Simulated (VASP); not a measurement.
# Li2S (Fm-3m) in VASP: further runs, part 2 of 3

VASP 6.6.1. Earlier steps stand in the parts before.

## 4. RPA correlation energy, PBE (volume scaled by 0.96)

File POSCAR:

```
Li2S
1.0
    0.0000000000      2.8060560982      2.8060560982
    2.8060560982      0.0000000000      2.8060560982
    2.8060560982      2.8060560982      0.0000000000
S Li
1 2
Direct
    0.0000000000      0.0000000000      0.0000000000
    0.7500000000      0.7500000000      0.7500000000
    0.2500000000      0.2500000000      0.2500000000
```

File INCAR.step1:

```
SYSTEM = Li2S
ALGO     = Normal         ! electronic algorithm
EDIFF    = 1E-8           ! SCF threshold, eV
ENCUT    = 350            ! plane-wave cutoff, eV
GGA      = PE             ! functional
ISMEAR   = 0              ! smearing method
LASPH    = .TRUE.         ! aspherical terms in the spheres
LCHARG   = .FALSE.        ! write CHGCAR
LREAL    = .FALSE.        ! projectors in reciprocal space
LWAVE    = .TRUE.         ! write WAVECAR
NELM     = 60             ! most SCF steps
PREC     = Accurate       ! precision mode
SIGMA    = 0.05           ! smearing width, eV
```

File INCAR.step2:

```
SYSTEM = Li2S
AEXX     = 1.0            ! exact-exchange fraction
AGGAC    = 0.0          
ALDAC    = 0.0          
ALGO     = EIGENVAL       ! electronic algorithm
EDIFF    = 1E-8           ! SCF threshold, eV
ENCUT    = 350            ! plane-wave cutoff, eV
GGA      = PE             ! functional
ISMEAR   = 0              ! smearing method
ISTART   = 1            
LASPH    = .TRUE.         ! aspherical terms in the spheres
LCHARG   = .FALSE.        ! write CHGCAR
LHFCALC  = .TRUE.         ! exact exchange
LREAL    = .FALSE.        ! projectors in reciprocal space
LWAVE    = .FALSE.        ! write WAVECAR
NELM     = 1              ! most SCF steps
PREC     = Accurate       ! precision mode
PRECFOCK = Fast         
SIGMA    = 0.05           ! smearing width, eV
```

File INCAR.step3:

```
SYSTEM = Li2S
ALGO     = Exact          ! electronic algorithm
EDIFF    = 1E-8           ! SCF threshold, eV
ENCUT    = 350            ! plane-wave cutoff, eV
GGA      = PE             ! functional
ISMEAR   = 0              ! smearing method
ISTART   = 1            
LASPH    = .TRUE.         ! aspherical terms in the spheres
LCHARG   = .FALSE.        ! write CHGCAR
LOPTICS  = .TRUE.         ! frequency-dependent dielectric function
LREAL    = .FALSE.        ! projectors in reciprocal space
LWAVE    = .TRUE.         ! write WAVECAR
NBANDS   = 684            ! bands
NELM     = 1              ! most SCF steps
PREC     = Accurate       ! precision mode
SIGMA    = 0.05           ! smearing width, eV
```

File INCAR.step4:

```
SYSTEM = Li2S
ALGO     = ACFDT          ! electronic algorithm
EDIFF    = 1E-8           ! SCF threshold, eV
ENCUT    = 350            ! plane-wave cutoff, eV
ENCUTGW  = 250            ! cutoff of the response function
GGA      = PE             ! functional
ISMEAR   = 0              ! smearing method
ISTART   = 1            
LASPH    = .TRUE.         ! aspherical terms in the spheres
LCHARG   = .FALSE.        ! write CHGCAR
LREAL    = .FALSE.        ! projectors in reciprocal space
LWAVE    = .FALSE.        ! write WAVECAR
NBANDS   = 684            ! bands
NELM     = 60             ! most SCF steps
NOMEGA   = 12             ! frequency points
PREC     = Accurate       ! precision mode
PRECFOCK = Fast         
SIGMA    = 0.05           ! smearing width, eV
```

File KPOINTS:

```
k-points
0
G
  4 4 4
  0 0 0
```

Potentials or basis: VASP PAW PBE potentials, release 64 (S_GW, Li_GW).

On the command line:

```
cat potpaw_PBE.64/S_GW/POTCAR potpaw_PBE.64/Li_GW/POTCAR > POTCAR
cp INCAR.step1 INCAR
mpirun -np 1 vasp_std > vasp.out
cp INCAR.step2 INCAR
mpirun -np 1 vasp_std > vasp.out
cp INCAR.step3 INCAR
mpirun -np 1 vasp_std > vasp.out
cp INCAR.step4 INCAR
mpirun -np 1 vasp_std > vasp.out
```

OUTCAR:

```text
SYSTEM = Li2S
   EDIFF = 1E-8
   ENCUT = 350
   ENCUTGW = 250
   GGA = PE
   ISMEAR = 0
   ISTART = 1
   LASPH = .TRUE.
   LREAL = .FALSE.
   NELM = 60
   PREC = Accurate
   PRECFOCK = Fast

 ion  position               nearest neighbor table
   1  0.000  0.000  0.000-   2 2.43   3 2.43   2 2.43   2 2.43   2 2.43   3 2.43   3 2.43   3 2.43

   2  0.750  0.750  0.750-   1 2.43   1 2.43   1 2.43   1 2.43   3 2.81   3 2.81   3 2.81   3 2.81
                             3 2.81   3 2.81
   3  0.250  0.250  0.250-   1 2.43   1 2.43   1 2.43   1 2.43   2 2.81   2 2.81   2 2.81   2 2.81
                             2 2.81   2 2.81

  LATTYP: Found a face centered cubic cell.
 ALAT       =     5.6121121964

  Lattice vectors:

 A1 = (   0.0000000000,   2.8060560982,   2.8060560982)
 A2 = (   2.8060560982,   0.0000000000,   2.8060560982)
 A3 = (   2.8060560982,   2.8060560982,   0.0000000000)

Analysis of symmetry for initial positions (statically):
=====================================================================
 Subroutine PRICEL returns:
 Original cell was already a primitive cell.

 Routine SETGRP: Setting up the symmetry group for a
 face centered cubic supercell.
[... 116 lines left out ...]
   NUPDOWN=      -1.0000    fix difference up-down
   EMIN   =  10.00;   EMAX   =-10.00  energy-range for DOS
   EFERMI =   0.00;   METHOD = LEGACY
   ISMEAR =     0;   SIGMA  =   0.05  broadening in eV -4-tet -1-fermi 0-gaus
   EFERMI_NEDOS =   21; number of points for ismear=-14 and -15
   IALGO  =     38    algorithm
   IMIX   =      4    mixing-type and parameters
     AMIX     =   0.40;   BMIX     =  1.00
     AMIX_MAG =   1.60;   BMIX_MAG =  1.00
  volume/ion in A,a.u.               =      14.73        99.40
  Fermi-wavevector in a.u.,A,eV,Ry     =   0.926115  1.750104 11.669579  0.857690
  Thomas-Fermi vector in A             =   2.052043
   LORBIT       =      0    0 simple, 1 ext, 2 COOP (PROOUT), +10 PAW based schemes
   GGA     = PE    functional components
   LHFCALC =     T    Hartree Fock is set to
   PRECFOCK=fast      Normal, Fast or Accurate (Low or Medium for compatibility)
   ENCUT4O =  -1.0   cutoff for four orbital integrals eV
   NKREDX  =     1    reduce k-point grid by
   NKREDY  =     1    reduce k-point grid by
   NKREDZ  =     1    reduce k-point grid by
   AEXX    =    1.0000 exact exchange contribution
   HFSCREEN=    0.0000 screening length (either q_TF or 0.3 A-1)
   HFSCREENC=   0.0000 screening length for correlation (either q_TF or 0.3 A-1)
   ENCUTFOCK=  -1.0 apply spherical cutoff to Coloumb kernel
   IVDW    =     0    specifies the selected vdW correction
   LEPSILON=     F    determine dielectric tensor
   LRPA    =     F    only Hartree local field effects (RPA)
   LRPAFORCE           =     F    calculate RPA forces
   ENCUTGW             = 250.0    cutoff for response function in eV
   ENCUTGWSOFT         = 200.0    soft cutoff for Coulomb kernel in GW response function in eV
   ENCUTLF             =  -1.0    cutoff for local field effects
   NELMGW              =     1    number of iterations in solving QP/BSE equation
   NELMHF              =     1    number of iterations in the inner HF iteration
   NKREDLFX            =     1    NKREDLFY  =   1   NKREDLFZ  =   1
 non-spin polarized calculation
 Gauss-broadening in eV      SIGMA  =   0.05
  energy-cutoff  :      350.00
  volume of cell :       44.19
 maximum number of plane-waves:       684
  NGX = 14; NGY = 14; NGZ = 14
   NGX = 13   NGY = 13   NGZ = 13
 maximum number of plane-waves:       415

      cutoff energy     smooth cutoff   RPA   correlation   Hartree contr. to MP2
---------------------------------------------------------------------------------
            250.000           200.000      -11.1496194383      -16.5962984147
            238.095           190.476      -11.1099287155      -16.5535257766
            226.757           181.406      -11.0666837590      -16.5067836909
            215.959           172.768      -11.0204292114      -16.4566416086
            205.676           164.541      -10.9700872947      -16.4019128484
            195.882           156.705      -10.9165752346      -16.3435709311
            186.554           149.243      -10.8587599922      -16.2803307429
            177.670           142.136      -10.7968376436      -16.2123565552
  linear regression
  converged value                          -11.6775168196      -17.1713477311
```

OUTCAR.step2:

```text
SYSTEM = Li2S
   AEXX = 1.0
   EDIFF = 1E-8
   ENCUT = 350
   GGA = PE
   ISMEAR = 0
[... 301 lines left out ...]
      0.00000      0.00000      0.00000         0.000000      0.000000      0.000000
      4.20908      4.20908      4.20908         0.000000     -0.000000      0.000000
      1.40303      1.40303      1.40303        -0.000000     -0.000000     -0.000000
 -----------------------------------------------------------------------------------
    total drift:                               -0.000000     -0.000000     -0.000000

  FREE ENERGIE OF THE ION-ELECTRON SYSTEM (eV)
  ---------------------------------------------------
  free  energy   TOTEN  =       -19.4429924148 eV

  energy  without entropy=      -19.4429924148  energy(sigma->0) =      -19.44299241
```

Wall time 11 min (1 thread of AMD EPYC 9R45 (Zen 5), shared host); peak memory 0.64 GiB.

Results:

| Quantity | Value |
| --- | --- |
| Band gap on the k mesh, mean-field level | 3.35 eV, indirect (least direct gap 4.50 eV) |
| RPA correlation energy | -3.893 eV/atom |
| RPA total energy per cell | -31.121 eV |
| RPA correlation energy per cell | -11.678 eV |

Levels at points of the mesh, in eV from the valence-band top:
```csv
k point,band 1,band 2,band 3,band 4,band 5,band 6,band 7,band 8
"(0.00, 0.00, 0.00)",-11.16,0.00,0.00,0.00,4.50,6.24,6.24,6.24
"(0.50, 0.00, 0.00)",-10.68,-3.03,-0.54,-0.54,6.31,6.58,6.58,8.64
"(0.50, 0.50, 0.00)",-10.55,-2.27,-1.51,-1.51,3.35,7.18,11.43,11.43
```

Caveat: the k mesh is coarse (spacing up to 0.48 Å⁻¹), so the values aren't converged. A k mesh can miss the band edges.

## 5. G0W0 quasiparticle levels, PBE

File POSCAR:

```
Li2S
1.0
    0.0000000000      2.8445000000      2.8445000000
    2.8445000000      0.0000000000      2.8445000000
    2.8445000000      2.8445000000      0.0000000000
S Li
1 2
Direct
    0.0000000000      0.0000000000      0.0000000000
    0.7500000000      0.7500000000      0.7500000000
    0.2500000000      0.2500000000      0.2500000000
```

File INCAR.step1:

```
SYSTEM = Li2S
PREC     = Accurate       ! precision mode
ENCUT    = 450            ! plane-wave cutoff, eV
EDIFF    = 1E-8           ! SCF threshold, eV
ISMEAR   = 0              ! smearing method
SIGMA    = 0.01           ! smearing width, eV
LREAL    = .FALSE.        ! projectors in reciprocal space
LASPH    = .TRUE.         ! aspherical terms in the spheres
NELM     = 60             ! most SCF steps
ALGO     = Fast           ! electronic algorithm
LWAVE    = .TRUE.         ! write WAVECAR
LCHARG   = .FALSE.        ! write CHGCAR
GGA      = PE             ! functional
```

File INCAR.step2:

```
SYSTEM = Li2S
PREC     = Accurate       ! precision mode
ENCUT    = 450            ! plane-wave cutoff, eV
EDIFF    = 1E-8           ! SCF threshold, eV
ISMEAR   = 0              ! smearing method
SIGMA    = 0.01           ! smearing width, eV
LREAL    = .FALSE.        ! projectors in reciprocal space
LASPH    = .TRUE.         ! aspherical terms in the spheres
NELM     = 1              ! most SCF steps
ALGO     = Exact          ! electronic algorithm
LWAVE    = .TRUE.         ! write WAVECAR
LCHARG   = .FALSE.        ! write CHGCAR
GGA      = PE             ! functional
NBANDS   = 158            ! bands
LOPTICS  = .TRUE.         ! frequency-dependent dielectric function
ISTART   = 1
```

File INCAR.step3:

```
SYSTEM = Li2S
PREC     = Accurate       ! precision mode
ENCUT    = 450            ! plane-wave cutoff, eV
EDIFF    = 1E-8           ! SCF threshold, eV
ISMEAR   = 0              ! smearing method
SIGMA    = 0.01           ! smearing width, eV
LREAL    = .FALSE.        ! projectors in reciprocal space
LASPH    = .TRUE.         ! aspherical terms in the spheres
ALGO     = EVGW0          ! electronic algorithm
LWAVE    = .FALSE.        ! write WAVECAR
LCHARG   = .FALSE.        ! write CHGCAR
GGA      = PE             ! functional
NELMGW   = 1            
NBANDS   = 158            ! bands
ENCUTGW  = 100            ! cutoff of the response function
NOMEGA   = 48             ! frequency points
PRECFOCK = Fast         
ISTART   = 1            
NBANDSGW = 12
```

File KPOINTS:

```
regular mesh
0
G
  4 4 4
  0 0 0
```

Potentials or basis: VASP PAW PBE potentials, release 64 (S_GW, Li_GW).

On the command line:

```
cat potpaw_PBE.64/S_GW/POTCAR potpaw_PBE.64/Li_GW/POTCAR > POTCAR
cp INCAR.step1 INCAR
mpirun -np 1 vasp_std > vasp.out
cp INCAR.step2 INCAR
mpirun -np 1 vasp_std > vasp.out
cp INCAR.step3 INCAR
mpirun -np 1 vasp_std > vasp.out
```

OUTCAR:

```text
SYSTEM = Li2S
   PREC = Accurate
   ENCUT = 450
   EDIFF = 1E-8
   ISMEAR = 0
   LREAL = .FALSE.
   LASPH = .TRUE.
   GGA = PE
   NELMGW = 1
   ENCUTGW = 100
   PRECFOCK = Fast
   ISTART = 1

 ion  position               nearest neighbor table
   1  0.000  0.000  0.000-   2 2.46   2 2.46   2 2.46   2 2.46   3 2.46   3 2.46   3 2.46   3 2.46

   2  0.750  0.750  0.750-   1 2.46   1 2.46   1 2.46   1 2.46   3 2.84   3 2.84   3 2.84   3 2.84
                             3 2.84   3 2.84
   3  0.250  0.250  0.250-   1 2.46   1 2.46   1 2.46   1 2.46   2 2.84   2 2.84   2 2.84   2 2.84
                             2 2.84   2 2.84

  LATTYP: Found a face centered cubic cell.
 ALAT       =     5.6890000000

  Lattice vectors:

 A1 = (   0.0000000000,   2.8445000000,   2.8445000000)
 A2 = (   2.8445000000,   0.0000000000,   2.8445000000)
 A3 = (   2.8445000000,   2.8445000000,   0.0000000000)

Analysis of symmetry for initial positions (statically):
=====================================================================
 Subroutine PRICEL returns:
 Original cell was already a primitive cell.

 Routine SETGRP: Setting up the symmetry group for a
 face centered cubic supercell.

 Subroutine GETGRP returns: Found 48 space group operations
 (whereof 48 operations were pure point group operations)
 out of a pool of 48 trial point group operations.

The static configuration has the point symmetry O_h .

[... 111 lines left out ...]
   EFERMI =   0.00;   METHOD = LEGACY
   ISMEAR =     0;   SIGMA  =   0.01  broadening in eV -4-tet -1-fermi 0-gaus
   EFERMI_NEDOS =   21; number of points for ismear=-14 and -15
   IALGO  =     38    algorithm
   IMIX   =      4    mixing-type and parameters
     AMIX     =   0.40;   BMIX     =  1.00
     AMIX_MAG =   1.60;   BMIX_MAG =  1.00
  volume/ion in A,a.u.               =      15.34       103.54
  Fermi-wavevector in a.u.,A,eV,Ry     =   0.913599  1.726452 11.356278  0.834663
  Thomas-Fermi vector in A             =   2.038129
   LORBIT       =      0    0 simple, 1 ext, 2 COOP (PROOUT), +10 PAW based schemes
   GGA     = PE    functional components
   LHFCALC =     T    Hartree Fock is set to
   PRECFOCK=fast      Normal, Fast or Accurate (Low or Medium for compatibility)
   ENCUT4O =  -1.0   cutoff for four orbital integrals eV
   NKREDX  =     1    reduce k-point grid by
   NKREDY  =     1    reduce k-point grid by
   NKREDZ  =     1    reduce k-point grid by
   AEXX    =    1.0000 exact exchange contribution
   HFSCREEN=    0.0000 screening length (either q_TF or 0.3 A-1)
   HFSCREENC=   0.0000 screening length for correlation (either q_TF or 0.3 A-1)
   ENCUTFOCK=  -1.0 apply spherical cutoff to Coloumb kernel
   IVDW    =     0    specifies the selected vdW correction
   LEPSILON=     F    determine dielectric tensor
   LRPA    =     F    only Hartree local field effects (RPA)
   LRPAFORCE           =     F    calculate RPA forces
   ENCUTGW             = 100.0    cutoff for response function in eV
   ENCUTGWSOFT         =  80.0    soft cutoff for Coulomb kernel in GW response function in eV
   ENCUTLF             =  -1.0    cutoff for local field effects
   NELMGW              =     1    number of iterations in solving QP/BSE equation
   NELMHF              =     1    number of iterations in the inner HF iteration
   NKREDLFX            =     1    NKREDLFY  =   1   NKREDLFZ  =   1
 non-spin polarized calculation
 Gauss-broadening in eV      SIGMA  =   0.01
  energy-cutoff  :      450.00
  volume of cell :       46.03
 maximum number of plane-waves:      1008
  NGX = 16; NGY = 16; NGZ = 16
   NGX = 13   NGY = 13   NGZ = 13
 maximum number of plane-waves:       113
 NGX is ok and might be reduce to    14

 QP shifts <psi_nk| G(iteration)W_0 |psi_nk>: iteration 1
 for sc-GW calculations column KS-energies equals QP-energies in previous step
 and V_xc(KS)=  KS-energies - (<T + V_ion + V_H > + <T+V_H+V_ion>^1  + <V_x>^1)

 k-point   1 :       0.0000    0.0000    0.0000
  band No.  KS-energies  QP-energies   sigma(KS)   V_xc(KS)     V^pw_x(r,r')   Z            occupation Imag(sigma)

      1     -11.4666     -12.3403     -14.1603     -13.0205     -21.0042       0.7665       2.0000       1.5075
      2      -0.4161      -1.5544     -14.3637     -12.8869     -16.0792       0.7708       2.0000       0.0823
      3      -0.4161      -1.5544     -14.3637     -12.8869     -16.0792       0.7708       2.0000       0.0823
      4      -0.4161      -1.5544     -14.3637     -12.8869     -16.0792       0.7708       2.0000       0.0823
      5       3.8732       4.3720      -7.3205      -7.9448      -3.7913       0.7989       0.0000      -0.0741
      6       5.8027       6.6801      -7.1984      -8.2937      -3.6055       0.8011       0.0000      -0.0773
      7       5.8027       6.6801      -7.1984      -8.2937      -3.6055       0.8011       0.0000      -0.0773
      8       5.8027       6.6801      -7.1984      -8.2937      -3.6055       0.8011       0.0000      -0.0773
      9      10.7005      11.5763      -8.4414      -9.5753      -4.0687       0.7723       0.0000      -0.1703
     10      10.7005      11.5763      -8.4414      -9.5753      -4.0687       0.7723       0.0000      -0.1703
     11      12.0453      12.4095      -6.1148      -6.5976      -1.2785       0.7544       0.0000      -0.3387
     12      12.0453      12.4095      -6.1148      -6.5976      -1.2785       0.7544       0.0000      -0.3387
[... 100 lines left out ...]
      1     -10.8810     -11.5180     -14.5227     -13.5982     -21.2692       0.6890       2.0000       1.2221
      2      -2.2545      -3.5964     -13.1070     -11.3231     -15.2749       0.7522       2.0000       0.1024
      3      -2.2545      -3.5964     -13.1070     -11.3231     -15.2749       0.7522       2.0000       0.1024
      4      -2.1856      -3.4535     -12.6500     -10.9748     -14.6596       0.7569       2.0000       0.0966
      5       5.0607       5.5677      -7.9343      -8.5713      -4.5113       0.7958       0.0000      -0.0772
      6       6.8869       7.6159      -6.9920      -7.9170      -2.9677       0.7881       0.0000      -0.1026
      7       8.4561       9.3171      -8.0098      -9.1226      -3.9175       0.7738       0.0000      -0.1087
      8       8.4561       9.3171      -8.0098      -9.1226      -3.9175       0.7738       0.0000      -0.1087
      9      11.5366      12.2579      -8.1182      -9.0970      -3.1235       0.7369       0.0000      -0.2811
     10      11.5366      12.2579      -8.1182      -9.0970      -3.1235       0.7369       0.0000      -0.2811
     11      12.1466      13.3112      -8.6923     -10.2302      -3.9392       0.7573       0.0000      -0.2197
     12      14.0092      15.0380      -8.9869     -10.3329      -3.8895       0.7643       0.0000      -0.4099
```

OUTCAR.step1:

```text
SYSTEM = Li2S
   PREC = Accurate
   ENCUT = 450
   EDIFF = 1E-8
   ISMEAR = 0
   LREAL = .FALSE.
   LASPH = .TRUE.
   NELM = 60
[... 296 lines left out ...]
      0.00000      0.00000      0.00000        -0.000000      0.000000     -0.000000
      4.26675      4.26675      4.26675        -0.000000     -0.000000      0.000000
      1.42225      1.42225      1.42225         0.000000      0.000000     -0.000000
 -----------------------------------------------------------------------------------
    total drift:                                0.000000     -0.000000      0.000000

  FREE ENERGIE OF THE ION-ELECTRON SYSTEM (eV)
  ---------------------------------------------------
  free  energy   TOTEN  =       -11.9699929389 eV

  energy  without entropy=      -11.9699929389  energy(sigma->0) =      -11.96999294
```

Run time: 3 min. Hardware: 1 thread of Intel Xeon Platinum 8175M at 2.50GHz (Skylake/Cascade Lake), shared host; peak memory 0.36 GiB.

Results:

```yaml
Band_gap_on_the_k_mesh_mean-field_level: 3.38 eV, indirect (least direct gap 4.29 eV)
Quasiparticle_gap: 4.95 eV
Least_direct_quasiparticle_gap: 5.93 eV
```

Caveat: the k mesh is coarse (spacing up to 0.48 Å⁻¹), so the values aren't converged; bands, screening cutoff and mesh are small and nothing is extrapolated, so the quasiparticle values aren't converged. A k mesh can miss the band edges.

(Part 2 of 3 ends here.)
